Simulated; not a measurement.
# Telling polymorphs of Mg₂TiO₄ apart by ²⁵Mg

Method: Kohn–Sham DFT, PBE, plane waves and PAW, scalar-relativistic, 420 eV cutoff. Q(²⁵Mg) = 199.4 mb, I = 5/2. The cells come from the Materials Project (computed, not necessarily observed phases), with the atoms as given. Calculated pressures reach 4 GPa in size in them. Spin–orbit coupling is left out.

Question: A calculated ²⁵Mg parameter set reads: |C_Q| = 0.843 MHz, η = 0.65 (share 50 %); |C_Q| = 2.30 MHz, η = 0.25 (share 50 %). Which structure does it belong to?
A. P4_122, 28 atoms in the cell run; Mg sites: (1) 6 O at 2.05–2.10 Å. (2) 4 O at 1.98 Å.
B. Imma, 14 atoms in the cell run; Mg sites: (1) 4 O at 1.98–2.03 Å. (2) 6 O at 2.07–2.13 Å.

Answer: A. Mg2TiO4 in P4_122 gives |C_Q| = 0.843 MHz, η = 0.65 (share 50 %); |C_Q| = 2.30 MHz, η = 0.25 (share 50 %); there Mg has 4 O at 1.98 Å or 6 O at 2.05–2.10 Å. Mg2TiO4 in Imma gives |C_Q| = 2.18 MHz, η = 0.74 (share 50 %); |C_Q| = 4.91 MHz, η = 0.45 (share 50 %); there Mg has 4 O at 1.98–2.03 Å or 6 O at 2.07–2.13 Å.

Of two timed runs behind this (inputs of 14 to 28 atoms), the shorter took 11 s of wall time and the longer 86 s, on one thread of Arm Neoverse V1 or Intel Xeon 6975P-C (Granite Rapids). The hosts were shared, and the program was a development build.
